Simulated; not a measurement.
## Ga3Pt2: how the axes shrink under pressure

Ga3Pt2, P-3m1, a = 4.238 Å, c = 5.260 Å. The structure is a COD entry; whether it is the stable form wasn't checked. The program: r2SCAN, PAW, 500 eV, Γ-centred 12×12×8 mesh on 5 atoms, Gaussian smearing 0.10 eV; no spin polarisation. Cell and atoms are relaxed at each pressure, and no other structure is tried, so the rows at high pressure may lie past a change of phase. y = 100 ln(c/c0) with c0 = 5.2601 Å, so nearly a change in per cent. The pressures are the targets, met within 0.03 GPa.

| P (GPa) | y | 100 ln(a/a0) |
| --- | --- | --- |
| -3.0 | 0.47 | 0.82 |
| 0.0 | 0.00 | 0.00 |
| 3.0 | -0.52 | -0.68 |
| 8.0 | ? | ? |
| 15.0 | -2.29 | -2.84 |
| 30.0 | -3.95 | -4.89 |

Fit y = c1 P + c2 P² to the other rows, give the linear compressibility along c, and predict the missing y.

Least squares on the rows shown. y = −0.1711 P + 0.001310 P². The linear compressibility along c is −c1/100 = 1.71 per TPa, against 2.25 along a from the same fit to the last column (its missing entry is -1.67): the crystal is softer along a at low pressure. The runs next to zero pressure give 1.65 and 2.51, so a parabola over the whole range misstates the start. With a term in P³ added, the coefficient of P becomes -0.1626, 5 % less, which shows how far this figure hangs on the form. At P = 8.0 the fit asked for gives -1.28. The run gave -1.30, so the fit is 0.02 too high, within the rms miss on the fitted rows (0.03).

Spin–orbit coupling is left out, which can shift energies with elements as heavy as these.

Run times: 6 of the runs behind this (inputs of 5 atoms) took 4.3 to 8.1 min of wall time each (median 5 min), on one thread of Arm Neoverse V1. Of these: r2SCAN cell relaxation, 8.1 min. Launch command: `dft run input.yaml --threads 1 --pin off --max-ram 2560MiB --backend cpu --events-out ev --progress --plain --runs-dir out`. The hosts were shared, so the times are rough. The program was a development build.
